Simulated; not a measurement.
**Calculated S-33 NMR of the central transition for As2S3**

Cell: a computed structure from the Materials Project (it need not be an observed phase), taken as it stands.

Space group P-1 (No. 2); a = 5.8143, b = 8.9569, c = 10.5972 Å, α = 78.76°, β = 76.77°, γ = 89.91°.

```csv
site,Wyckoff,site symmetry,x,y,z
As1,2i,1,0.6073,0.6410,0.3246
As3,2i,1,0.1798,0.8281,0.1664
As5,2i,1,0.6238,0.3249,0.1699
As7,2i,1,0.0665,0.1393,0.3286
S9,2i,1,0.0964,0.0776,0.1267
S11,2i,1,0.4936,0.8776,0.2462
S13,2i,1,0.2456,0.3760,0.2536
S15,2i,1,0.9401,0.7298,0.3681
S17,2i,1,0.6979,0.2293,0.3715
S19,2i,1,0.7450,0.5739,0.1248
```

One atom of each set is listed.

Method: Kohn–Sham DFT, PBE, plane waves and PAW, scalar-relativistic, 420 eV cutoff, Γ-centred 5×3×3 k-points, Fermi–Dirac smearing 0.01 eV.

S-33 has I = 3/2 and Q = -69.40 mb (Pyykkö 2018); at 35.2 T its Larmor frequency is ν₀ = 115.2 MHz. Only the quadrupole interaction is simulated: positions count from each site's isotropic chemical shift, and shift anisotropy, dipolar and J coupling are left out.

Question: Give C_Q, η, the quadrupolar product P_Q = |C_Q|(1 + η²/3)^½, the second-order isotropic shift and the breadth of the pattern (static powder) for each S site.

Answer: 

| site | first shell | C_Q (MHz) | η | P_Q (MHz) | δ_QIS (ppm) | breadth (kHz) |
| --- | --- | --- | --- | --- | --- | --- |
| S9 | 2 As at 2.27–2.28 Å, angle 102° | 31.1 | 0.58 | 32.8 | -2025 | 1663 |
| S11 | 2 As at 2.26–2.28 Å, angle 103° | 33.1 | 0.51 | 34.5 | -2244 | 1806 |
| S13 | 2 As at 2.26–2.28 Å, angle 103° | 33.1 | 0.50 | 34.5 | -2237 | 1798 |
| S15 | 2 As at 2.27–2.28 Å, angle 105° | 31.3 | 0.58 | 33.0 | -2052 | 1686 |
| S17 | 2 As at 2.27–2.28 Å, angle 105° | 31.5 | 0.59 | 33.2 | -2083 | 1715 |
| S19 | 2 As at 2.27–2.28 Å, angle 102° | 31.0 | 0.58 | 32.7 | -2013 | 1654 |

δ_QIS = −(ν_Q²/30ν₀²)[I(I+1) − 3/4](1 + η²/3) × 10⁶ ppm with ν_Q = 3|C_Q|/[2I(2I−1)]; it falls as 1/B₀² in ppm, and the breadth as 1/B₀ in kHz.

At S9, S11, S13, S15, S17 and S19 V_zz stands upright on the plane of its two bonds (within 4°) in each case.

The largest force is 0.4 eV/Å, so the atoms aren't at the calculated equilibrium and relaxing them would move these values.

Hardware: 4 threads of Arm Neoverse N1 (aarch64; 36 cores open to the job, memory cap 8.0 GiB, no GPU), a shared host with a load of 0.8 a core. Wall time 63 s, CPU time 4.1 min, peak memory 2.1 GiB.
